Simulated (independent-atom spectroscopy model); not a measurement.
Simulated survey. Each area is atoms × Dirac-Hartree-Slater cross section × dipole angular factor (unpolarised light) × TPP-2M mean free path, with flat transmission and tabulated elemental binding energies, so there are no chemical shifts. The TPP-2M gap parameter is set to 0, which shortens the paths if the solid is an insulator. At this photon energy non-dipole terms are ignored and TPP-2M is extrapolated. Listed are full shells bound by more than 14 eV, with kinetic energy above 150 eV and area above 1 % of the strongest (a doublet is listed only if both partners pass the cuts on binding and kinetic energy, and then whole if its stronger partner passes 1 %); Auger lines and the 2s levels of N, O and F are left out, and shallow levels are bands in real solids. Conditions: photon energy 9251.7 eV, 45° between source and analyser; density 4.789 g/cm³.

Q: Every element of the compound shows at least one peak. Which elements are present, and in what ratio?

```csv
binding energy (eV),relative intensity
48.9,1.3
50.6,0.97
103.3,1.3
123.0,8.6
161.3,2.2
172.4,1.3
186.0,4.2
232.3,1.6
573.0,1.1
583.4,0.82
619.3,7.7
630.8,5.6
726.6,3.3
740.5,2.4
820.8,4.0
870.8,2.3
875.0,26.0
931.0,15.2
1003.0,10.0
1006.0,2.8
1071.0,5.8
1072.0,17.6
1211.0,6.4
4341.0,16.0
4557.0,100.0
4612.0,9.1
4852.0,56.5
4939.0,7.9
5012.0,35.7
5188.0,46.9
5359.0,19.9
5714.0,15.0
```

In this model the signal per atom, relative to the largest, is 0.933 for the peak at 4557.0, 0.895 for the peak at 4341.0, 1.00 for the peak at 5012.0.

A: Cs₂TeI₆. Assignments: 48.9 I 4d5/2, 50.6 I 4d3/2, 103.3 Te 4p, 123.0 I 4p, 161.3 Cs 4p3/2, 172.4 Cs 4p1/2, 186.0 I 4s, 232.3 Cs 4s, 573.0 Te 3d5/2, 583.4 Te 3d3/2, 619.3 I 3d5/2, 630.8 I 3d3/2, 726.6 Cs 3d5/2, 740.5 Cs 3d3/2, 820.8 Te 3p3/2, 870.8 Te 3p1/2, 875.0 I 3p3/2, 931.0 I 3p1/2, 1003.0 Cs 3p3/2, 1006.0 Te 3s, 1071.0 Cs 3p1/2, 1072.0 I 3s, 1211.0 Cs 3s, 4341.0 Te 2p3/2, 4557.0 I 2p3/2, 4612.0 Te 2p1/2, 4852.0 I 2p1/2, 4939.0 Te 2s, 5012.0 Cs 2p3/2, 5188.0 I 2s, 5359.0 Cs 2p1/2, 5714.0 Cs 2s. Intensity over signal per atom gives I 100.0/0.933 ≈ 110, Te 16.0/0.895 ≈ 18, Cs 35.7/1.00 ≈ 36, in the ratio 6 : 1 : 2.
